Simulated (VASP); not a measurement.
# CuCl (R3m) in VASP: electric field gradients with r2SCAN

Aim: the electric field gradients of CuCl with r2SCAN.

Everything below comes from runs of VASP 6.6.1. Logs are shortened: lines on timing, memory, paths and dates and some standing lists are left out, and cuts for length are marked.

## Step 1: The cell of the first run

It takes space group R3m (No. 160, trigonal). Conventional cell: a = 3.772 Å, b = 3.772 Å, c = 9.070 Å, α = 90.00°, β = 90.00°, γ = 120.00°. Around Cu (site symmetry 3m) lie 4 Cl at 2.29 to 2.32 Å. Cl (site symmetry 3m) is surrounded by 4 Cu at 2.29 to 2.32 Å.

The cell is a database's computed one.

## Step 2: Electric field gradients, r2SCAN (volume scaled by 0.97, PAW files)

POSCAR reads:

```
CuCl
1.0
    1.8860508984      1.0889119939      3.0234792596
   -1.8860508984      1.0889119939      3.0234792596
    0.0000000000     -2.1778239878      3.0234792596
Cu Cl
1 1
Direct
    0.0113060300      0.0113060300      0.0113060300
    0.7556926400      0.7556926400      0.7556926400
```

INCAR.step1 reads:

```
SYSTEM = CuCl
PREC = Accurate
ENCUT = 520
ISMEAR = -1
SIGMA = 0.03
LREAL = .FALSE.
LASPH = .TRUE.
NELM = 100
NBANDS = 16
GGA = PE
ALGO = Normal
EDIFF = 1E-4
LWAVE = .TRUE.
LCHARG = .FALSE.
```

INCAR.step2 reads:

```
SYSTEM = CuCl
PREC = Accurate
ENCUT = 520
EDIFF = 1E-8
ISMEAR = -1
SIGMA = 0.03
LREAL = .FALSE.
LASPH = .TRUE.
NELM = 100
ALGO = Normal
ISIF = 2
LWAVE = .FALSE.
LCHARG = .FALSE.
METAGGA = R2SCAN
LMIXTAU = .TRUE.
LEFG = .TRUE.
NBANDS = 16
ISTART = 1
```

KPOINTS reads:

```
regular mesh
0
G
  10 10 10
  0 0 0
```

Potentials or basis: VASP PAW PBE potentials, release 64 (Cu, Cl).

The run is started by

```console
> cat potpaw_PBE.64/Cu/POTCAR potpaw_PBE.64/Cl/POTCAR > POTCAR
> cp INCAR.step1 INCAR
> mpirun -np 1 vasp_std > vasp.out
> cp INCAR.step2 INCAR
> mpirun -np 1 vasp_std > vasp.out
```

OUTCAR:

```text
SYSTEM = CuCl
   PREC = Accurate
   ENCUT = 520
   EDIFF = 1E-8
   ISMEAR = -1
   LREAL = .FALSE.
   LASPH = .TRUE.
   NELM = 100
   ISIF = 2
   METAGGA = R2SCAN
   ISTART = 1

 ion  position               nearest neighbor table
   1  0.011  0.011  0.011-   2 2.29   2 2.29   2 2.29   2 2.32
   2  0.756  0.756  0.756-   1 2.29   1 2.29   1 2.29   1 2.32

  LATTYP: Found a trigonal (rhomboedric) cell.
 ALAT       =     3.7261701726
 COS(alpha) =     0.4875972604

  Lattice vectors:

 A1 = (   1.8860508984,   1.0889119939,   3.0234792596)
 A2 = (  -1.8860508984,   1.0889119939,   3.0234792596)
 A3 = (   0.0000000000,  -2.1778239878,   3.0234792596)

Analysis of symmetry for initial positions (statically):
=====================================================================
 Subroutine PRICEL returns:
 Original cell was already a primitive cell.

 Routine SETGRP: Setting up the symmetry group for a
 trigonal (rhombohedral) supercell.

 Subroutine GETGRP returns: Found  6 space group operations
 (whereof  6 operations were pure point group operations)
 out of a pool of 12 trial point group operations.

The static configuration has the point symmetry C_3v.

Analysis of symmetry for dynamics (positions and initial velocities):
=====================================================================
 Subroutine PRICEL returns:
 Original cell was already a primitive cell.

 Routine SETGRP: Setting up the symmetry group for a
 trigonal (rhombohedral) supercell.

 Subroutine GETGRP returns: Found  6 space group operations
 (whereof  6 operations were pure point group operations)
 out of a pool of 12 trial point group operations.

The dynamic configuration has the point symmetry C_3v.

 Subroutine INISYM returns: Found  6 space group operations
 (whereof  6 operations are pure point group operations),
 and found     1 'primitive' translations

----------------------------------------------------------------------------------------

                                     Primitive cell

  volume of cell :      37.2567

  direct lattice vectors                    reciprocal lattice vectors
     1.886050898  1.088911994  3.023479260     0.265104192  0.153057977  0.110248262
    -1.886050898  1.088911994  3.023479260    -0.265104192  0.153057977  0.110248262
     0.000000000 -2.177823988  3.023479260     0.000000000 -0.306115954  0.110248262

  length of vectors
     3.726170173  3.726170173  3.726170173     0.325363883  0.325363883  0.325363883

  position of ions in fractional coordinates (direct lattice)
     0.011306030  0.011306030  0.011306030
     0.755692640  0.755692640  0.755692640

  ion indices of the primitive-cell ions
   primitive index   ion index
                 1           1
                 2           2

----------------------------------------------------------------------------------------

 KPOINTS: regular mesh

Automatic generation of k-mesh.
 Grid dimensions read from file:
 generate k-points for:   10   10   10

 Generating k-lattice:

  Cartesian coordinates                     Fractional coordinates (reciprocal lattice)
     0.026510419  0.015305798  0.011024826     0.100000000 -0.000000000  0.000000000
    -0.026510419  0.015305798  0.011024826    -0.000000000  0.100000000  0.000000000
     0.000000000 -0.030611595  0.011024826     0.000000000  0.000000000  0.100000000

  Length of vectors
     0.032536388  0.032536388  0.032536388

  Shift w.r.t. Gamma in fractional coordinates (k-lattice)
     0.000000000  0.000000000  0.000000000

 Subroutine IBZKPT returns following result:
 ===========================================

 Found    116 irreducible k-points:

 Following reciprocal coordinates:
            Coordinates               Weight
  0.000000  0.000000  0.000000      1.000000
  0.100000 -0.000000 -0.000000      6.000000
  0.200000 -0.000000 -0.000000      6.000000
  0.300000  0.000000  0.000000      6.000000
  0.400000 -0.000000 -0.000000      6.000000
  0.500000  0.000000 -0.000000      3.000000
[... 16 lines left out ...]
  0.300000  0.300000  0.000000      6.000000
  0.400000  0.300000 -0.000000     12.000000
 [... further k-points ...]
   k-points           NKPTS =    116   k-points in BZ     NKDIM =    116   number of bands    NBANDS=     16
   number of dos      NEDOS =    301   number of ions     NIONS =      2
   total plane-waves  NPLWV =  21952
   dimension x,y,z NGX =    28 NGY =   28 NGZ =   28
   dimension x,y,z NGXF=    56 NGYF=   56 NGZF=   56
   ions per type =               1   1
   NGX,Y,Z   is equivalent  to a cutoff of  12.49, 12.49, 12.49 a.u.
   NGXF,Y,Z  is equivalent  to a cutoff of  24.98, 24.98, 24.98 a.u.
 SYSTEM =  CuCl
   PREC   = accura    normal or accurate (medium, high low for compatibility)
   ISTART =      1    job   : 0-new  1-cont  2-samecut
   ICHARG =      0    charge: 1-file 2-atom 10-const
   ISPIN  =      1    spin polarized calculation?
   LNONCOLLINEAR =      F non collinear calculations
   LSORBIT =      F    spin-orbit coupling
   LASPH  =      T    aspherical Exc in radial PAW
   ENCUT  =  520.0 eV  38.22 Ry    6.18 a.u.   6.93  6.93  6.93*2*pi/ulx,y,z
   NELM   =    100;   NELMIN=  2; NELMDL=  0     # of ELM steps
   EDIFF  = 0.1E-07   stopping-criterion for ELM
   LREAL  =      F    real-space projection
   EDIFFG = 0.1E-06   stopping-criterion for IOM
   NSW    =      0    number of steps for IOM
   IBRION =     -1    ionic relax: 0-MD 1-quasi-New 2-CG
   NFREE  =      0    steps in history (QN), initial steepest desc. (CG)
   ISIF   =      2    stress and relaxation
   ISYM   =      2    0-nonsym 1-usesym 2-fastsym
   POTIM  = 0.5000    time-step for ionic-motion
   TEBEG  =    0.0;   TEEND  =   0.0 temperature during run
   PSTRESS=    0.0 pullay stress
   NELECT =      18.0000    total number of electrons
   NUPDOWN=      -1.0000    fix difference up-down
   EMIN   =  10.00;   EMAX   =-10.00  energy-range for DOS
   EFERMI =   0.00;   METHOD = LEGACY
   ISMEAR =    -1;   SIGMA  =   0.03  broadening in eV -4-tet -1-fermi 0-gaus
   EFERMI_NEDOS =   21; number of points for ismear=-14 and -15
   IALGO  =     38    algorithm
   IMIX   =      4    mixing-type and parameters
     AMIX     =   0.40;   BMIX     =  1.00
     AMIX_MAG =   1.60;   BMIX_MAG =  1.00
  volume/ion in A,a.u.               =      18.63       125.71
  Fermi-wavevector in a.u.,A,eV,Ry     =   1.284589  2.427521 22.451910  1.650169
  Thomas-Fermi vector in A             =   2.416774
   LORBIT       =      0    0 simple, 1 ext, 2 COOP (PROOUT), +10 PAW based schemes
   METAGGA = R2SCAN    functional components
   LHFCALC =     F    Hartree Fock is set to
   AEXX    =    0.0000 exact exchange contribution
   IVDW    =     0    specifies the selected vdW correction
   LEPSILON=     F    determine dielectric tensor
   LRPA    =     F    only Hartree local field effects (RPA)
 non-spin polarized calculation
  energy-cutoff  :      520.00
  volume of cell :       37.26
 maximum number of plane-waves:      1016
   NGX = 13   NGY = 13   NGZ = 13

 number of electron      17.9999994 magnetization

 Free energy of the ion-electron system (eV)
  ---------------------------------------------------
  ext. energy  EPLUGINS =         0.00000000
  ---------------------------------------------------
  free energy    TOTEN  =       -17.95890573 eV

  energy without entropy =      -17.95890573  energy(sigma->0) =      -17.95890573

 E-fermi :   4.8786     XC(G=0): -10.3212

 val. band max:        4.3582807706   @ k =   0.0000   0.0000   0.0000
 cond. band min:       5.3639879780   @ k =   0.0000   0.0000   0.0000
 fundamental gap:      1.0057072074
 Fermi energy:         4.8786069434

 k-point     1 :       0.0000    0.0000    0.0000
  band No.  band energies     occupation
      1     -13.8454      2.00000
      2      -1.1870      2.00000
      3      -1.1870      2.00000
      4      -1.0175      2.00000
      5       2.6594      2.00000
      6       2.6594      2.00000
[... 8 lines left out ...]
     15      16.6478      0.00000
     16      17.9195      0.00000
[... 419 lines left out ...]
 k-point    24 :       0.4000    0.3000   -0.0000
  band No.  band energies     occupation
      1     -13.2968      2.00000
      2      -2.5942      2.00000
      3      -1.3645      2.00000
      4      -1.1584      2.00000
      5       2.4296      2.00000
      6       2.8210      2.00000
[... 8 lines left out ...]
     15      17.8526      0.00000
     16      20.6284      0.00000

 [... further k-points ...]

------------------------ aborting loop because EDIFF is reached ----------------------------------------

  FORCE on cell =-STRESS in cart. coord.  units (eV):
  Direction    XX          YY          ZZ          XY          YZ          ZX
  --------------------------------------------------------------------------------------
  -------------------------------------------------------------------------------------
  Total        0.4576965      0.4576965      0.4720024      0.0000000      0.0000000      0.0000000
  in kB       19.6826555     19.6826555     20.2978648      0.0000000      0.0000000      0.0000000
  external PRESSURE =      19.8877253 kB  Pullay stress =       0.0000000 kB

 VOLUME and BASIS-vectors are now :
 -----------------------------------------------------------------------------
  energy-cutoff  :      520.00
  volume of cell :       37.26
      direct lattice vectors                 reciprocal lattice vectors
     1.886050898  1.088911994  3.023479260     0.265104192  0.153057977  0.110248262
    -1.886050898  1.088911994  3.023479260    -0.265104192  0.153057977  0.110248262
     0.000000000 -2.177823988  3.023479260     0.000000000 -0.306115954  0.110248262

 POSITION                                       TOTAL-FORCE (eV/Angst)
 -----------------------------------------------------------------------------------
      0.00000      0.00000      0.10255         0.000000     -0.000000     -0.022329
      0.00000      0.00000      6.85446         0.000000      0.000000      0.022329
 -----------------------------------------------------------------------------------
    total drift:                               -0.000000     -0.000000     -0.001771

  FREE ENERGIE OF THE ION-ELECTRON SYSTEM (eV)
  ---------------------------------------------------
  free  energy   TOTEN  =       -17.9589057304 eV

  energy  without entropy=      -17.9589057302  energy(sigma->0) =      -17.95890573

 Electric field gradients (V/A^2)
---------------------------------------------------------------------
 ion       V_xx      V_yy      V_zz      V_xy      V_xz      V_yz
---------------------------------------------------------------------
   1      -2.726    -2.726     5.451    -0.000    -0.000     0.000
   2       4.689     4.689    -9.379    -0.000     0.000     0.000
---------------------------------------------------------------------

 Electric field gradients after diagonalization (V/A^2)
 (convention: |V_zz| > |V_xx| > |V_yy|)
----------------------------------------------------------------------
 ion       V_xx      V_yy      V_zz     asymmetry (V_yy - V_xx)/ V_zz
----------------------------------------------------------------------
   1      -2.726    -2.726     5.451       0.000
   2       4.689     4.689    -9.379       0.000
----------------------------------------------------------------------

           NMR quadrupolar parameters

 Cq : quadrupolar parameter    Cq=e*Q*V_zz/h
 eta: asymmetry parameters     (V_yy - V_xx)/ V_zz
 Q  : nuclear electric quadrupole moment in mb (millibarn)
----------------------------------------------------------------------
 ion       Cq(MHz)       eta       Q (mb)
----------------------------------------------------------------------
   1       0.013       0.000       1.000
   2      -0.023       0.000       1.000
----------------------------------------------------------------------
```

It took 4.7 min on 1 thread of AMD EPYC 7R13 (Zen 3), shared host; peak memory 0.18 GiB.

What came out:

- Free energy: -17.9589 eV
- Pressure: 2.0 GPa
- Largest force: 0.022 eV/Å
- Band gap on the k mesh: 1.01 eV, direct

Forces in eV/Å, atoms in the order of the input:
```
Cu   0.000  0.000 -0.022
Cl   0.000  0.000  0.022
```

Electric field gradients, principal values (V/Å²):
| atom | Vxx | Vyy | Vzz |
| --- | --- | --- | --- |
| 1 Cu | -2.726 | -2.726 | 5.451 |
| 2 Cl | 4.689 | 4.689 | -9.379 |

Caveat: the PAW data sets were made with another functional, which shifts forces and pressure a little. A k mesh can miss the band edges.
